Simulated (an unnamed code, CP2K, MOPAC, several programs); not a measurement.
Energy against volume for CaC2 (I4/mmm) from a database structure, at fixed shape and fractional coordinates, computed by several methods (PBE and r2SCAN, where shown, with plane waves in the unnamed code); the cell shown is that of r2SCAN. With free coordinates or axes held, a curve is too stiff, and on another method's shape its minimum isn't the method's own volume. It is tetragonal, I4/mmm (No. 139); a = 3.867 Å, c = 6.393 Å in the conventional setting, 15.93 Å³ an atom. Around Ca lie 10 C at 2.57–2.80 Å; around C lie 1 C at 1.25 Å and 5 Ca at 2.57–2.80 Å. The values are computed, spin-unpolarised, and not measurements. Energies count from each curve's lowest point; fits are third-order Birch-Murnaghan.

```yaml
crystal:
  lattice:
    - [-1.93325, 1.93325, 3.19643]
    - [1.93325, -1.93325, 3.19643]
    - [1.93325, 1.93325, -3.19643]
  atoms:
    - { symbol: Ca, position: [0.00000, 0.00000, 0.00000] }
    - { symbol: C, position: [0.59791, 0.59791, 0.00000] }
    - { symbol: C, position: [0.40209, 0.40209, 0.00000] }
```

PBE/DZVP (CP2K), on the shape of the cell shown:
```
V (Å³/atom)  E (meV/atom)
     14.017        102.79
     14.973         27.17
     15.929          0.00
     16.884          9.35
     17.840         46.29
```
V₀ = 16.12 Å³ an atom and B₀ = 97 GPa.

Q: PBE/SZV (CP2K), on the shape of the cell shown, gives
```tsv
V (Å³/atom)	E (meV/atom)
14.017	163.98
14.973	56.54
15.929	6.77
16.884	0.00
17.840	25.27
```
What equilibrium volume and bulk modulus follow?

A: V₀ = 16.58 Å³ an atom and B₀ = 102 GPa.

r2SCAN, on the shape of its own relaxed cell:
```csv
V (Å³/atom),E (meV/atom)
14.973,19.53
15.451,4.64
15.929,0.00
16.407,4.24
16.884,16.17
```
V₀ = 15.93 Å³ an atom and B₀ = 99 GPa.

light PBE (260 eV and a coarse mesh), on the shape of the cell shown:
```tsv
V (Å³/atom)	E (meV/atom)
14.654	52.58
15.292	18.39
15.929	0.00
16.566	2.39
17.203	11.81
17.840	40.50
```
The points scatter about the fit by more than 0.3 meV an atom, since at so low a cutoff the number of plane waves jumps with the volume, so no fit is quoted.

PM7 (MOPAC), on the shape of the cell shown, as a cluster of 108 atoms at the zone centre:
```
V (Å³/atom)  E (meV/atom)
     14.017         14.22
     14.973          0.00
     15.929         53.54
     16.884        139.70
     17.840        267.48
```
The points scatter about the fit by more than 0.3 meV an atom, so no fit is quoted.

Wall time of the runs, where recorded: PBE single point in the unnamed code (6 runs, 3 atoms), 0.29 to 0.38 s each on 2 threads; r2SCAN single point in the unnamed code (5 runs, 3 atoms), 2.2 to 2.7 s each on 2 threads. They ran on Arm Neoverse V2. Each time covers all that its run computed. The hosts were shared, and the unnamed code was a development build.
